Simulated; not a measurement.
**Y on an Al site in Al2O3**

All numbers are calculated (PBE, no spin polarisation, no spin-orbit coupling; PAW set soft_2, 420 eV, k-mesh 2×2×2 shifted by half a step), not measured.

The relaxed host crystal (Kohn–Sham gap 5.85 eV):

```
CELL_PARAMETERS angstrom
2.40430 1.38812 4.37491
-2.40430 1.38812 4.37491
0.00000 -2.77625 4.37491
ATOMIC_POSITIONS crystal
Al 0.14787 0.14787 0.14787
Al 0.35213 0.35213 0.35213
Al 0.64787 0.64787 0.64787
Al 0.85213 0.85213 0.85213
O 0.94384 0.55616 0.25000
O 0.44384 0.75000 0.05616
O 0.55616 0.25000 0.94384
O 0.25000 0.94384 0.55616
O 0.75000 0.05616 0.44384
O 0.05616 0.44384 0.75000
```

Supercell of 40 atoms, rows of the matrix [[-1,1,1],[1,-1,1],[1,1,-1]] times the cell vectors; Y on an Al site at (0.148, 0.148, 0.148) in fractions of the cell above. Atoms are relaxed at the host's cell.

Distances from the Y atom (Å), by shell of the perfect crystal:

```
shell  perfect crystal  relaxed, charge 0
  3 O             1.87               2.06
  3 O             1.99               2.29
 1 Al             2.68               2.95
 3 Al             2.82               2.95
```

```csv
charge,gap of the cell on the mesh (eV),carriers
0,6.70,none in the bands
```

On this mesh the host's own supercell has a gap of 6.95 eV.

Formation energy of the neutral defect: 1.00 eV, taking atoms from and to the elements' standard states (no corrections for gases), so it belongs to those chemical potentials alone.

Relaxed cell at charge 0:

```
Al2O3 Y_Al charge 0
1.0
    -4.8086   -2.7762    4.3749
     4.8086   -2.7762    4.3749
     0.0000    5.5525    4.3749
Y Al O
1 15 24
Direct
  0.1249 0.1249 0.1249
  0.6470 0.6453 0.1481
  0.6453 0.1481 0.6470
  0.1481 0.6470 0.6453
  0.3494 0.3494 0.3494
  0.8463 0.8455 0.3591
  0.8455 0.3591 0.8463
  0.3591 0.8463 0.8455
  0.6495 0.6495 0.6495
  0.1531 0.1472 0.6419
  0.1472 0.6419 0.1531
  0.6419 0.1531 0.1472
  0.8528 0.8528 0.8528
  0.3565 0.3566 0.8448
  0.3566 0.8448 0.3565
  0.8448 0.3565 0.3566
  0.4054 0.5998 0.7490
  0.9096 0.0987 0.7575
  0.8978 0.5947 0.2509
  0.4116 0.0916 0.2601
  0.4073 0.2563 0.5888
  0.9030 0.7465 0.6024
  0.8675 0.2784 0.0946
  0.4053 0.7577 0.0975
  0.5998 0.7490 0.4054
  0.0916 0.2601 0.4116
  0.0987 0.7575 0.9096
  0.5947 0.2509 0.8978
  0.7490 0.4054 0.5998
  0.2509 0.8978 0.5947
  0.2601 0.4116 0.0916
  0.7575 0.9096 0.0987
  0.2563 0.5888 0.4073
  0.7577 0.0975 0.4053
  0.7465 0.6024 0.9030
  0.2784 0.0946 0.8675
  0.5888 0.4073 0.2563
  0.0946 0.8675 0.2784
  0.0975 0.4053 0.7577
  0.6024 0.9030 0.7465
```

Caveats: semilocal functionals make gaps too small, which shifts levels too; small supercell, so energies and levels can be off by tenths of an eV; the atoms kept the symmetry of the start, so a distorted state could lie lower.

Yttrium is isovalent with aluminium, so its misfit here is mainly one of size. All listed neighbour shells move outward, yet the shorter Y–O bonds, at 2.06 Å, remain compressed compared with those usual in yttrium oxides. The relaxation is not a simple breathing motion: Y also shifts along the threefold axis, away from the Al with which it shares an octahedral face and towards the empty octahedron. This relieves cation–cation repulsion and explains why the longer bonds, which lead to the shared face, stretch most.

The positive formation energy is telling because yttrium binds oxygen more strongly than aluminium does. Elastic cost and poor coordination probably outweigh that gain, and measured against the two binary oxides the substitution would be costlier still. This agrees with the known low solubility of yttrium in alumina and its tendency to segregate to grain boundaries. The neutral cell has no carriers, as expected for Y³⁺ with an empty 4d shell, but the slight gap narrowing does not distinguish Y 4d admixture from local strain.

Time and hardware: 4 of the runs behind this (inputs of 10 to 40 atoms) needed 1.3 to 17 s of wall time each, on 8 threads of Arm Neoverse V1. Of these: PBE single point (40 atoms), 1.3 s; PBE cell relaxation (10 atoms), 3.4 s; PBE relaxation (40 atoms), 17 s. Launch command: `dft run input.yaml --threads 8 --pin off --max-ram 16384MiB --backend cpu --events-out ev --progress --plain --runs-dir out`. This isn't a like-for-like benchmark. The machines were shared with other jobs. The program was a development build.
